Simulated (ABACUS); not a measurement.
Crystal: ZrS.

```
CELL_PARAMETERS angstrom
0.00000 2.62500 2.62500
2.62500 0.00000 2.62500
2.62500 2.62500 0.00000
ATOMIC_POSITIONS crystal
Zr 0.00000 0.00000 0.00000
S 0.50000 0.50000 0.50000
```

- Program: ABACUS 3.10.1
- Task: single point
- Functional: PBE
- Potentials or basis: PseudoDojo NC SR 0.4.1 PBE standard
- Cutoff: 1361 eV
- Density cutoff: 5442 eV
- Basis: DZP LCAO (the cutoffs set its grid)
- k mesh: 9 × 9 × 9
- Occupations: fermi-dirac, width 0.05 eV
- Spin: no spin polarisation

On this cell: pressure -0.8 GPa; largest force zero by symmetry; band gap on the k mesh none (metal or under the smearing width).

The same run follows on a disturbed copy (atoms moved at random, drawn with an rms of 0.05 Å):

```
Zr S
1.0
     0.00000    2.62500    2.62500
     2.62500    0.00000    2.62500
     2.62500    2.62500    0.00000
Zr S
1 1
Direct
  0.00583 0.01484 0.98519
  0.50220 0.49260 0.49429
```

Q: What changes?

A: The energy (extrapolated to zero smearing) moves by +7.4 meV/atom; pressure -0.4 GPa; largest force 0.394 eV/Å; band gap on the k mesh none (metal or under the smearing width).

Forces in eV/Å, atoms in the order of the input:
```
Zr  -0.169  0.069 -0.349
S    0.169 -0.069  0.349
```

Stress tensor (GPa, compression positive):
```
-0.61  0.03 -0.14
 0.03 -0.85  0.06
-0.14  0.06  0.23
```

Caveats: the atomic orbitals were generated for these runs and aren't a published set; the basis of atomic orbitals isn't converged, which shifts pressures, moduli and gaps.

Run times: of two timed runs behind this (PBE single point; inputs of 2 atoms), the shorter needed 5.2 s of wall time and the longer 11 s, on 4 MPI ranks of Intel Xeon Platinum 8488C (Sapphire Rapids). Launch command: `OMP_NUM_THREADS=1 mpirun -np 4 abacus > log`. The hosts were shared with other jobs, which can slow a run.
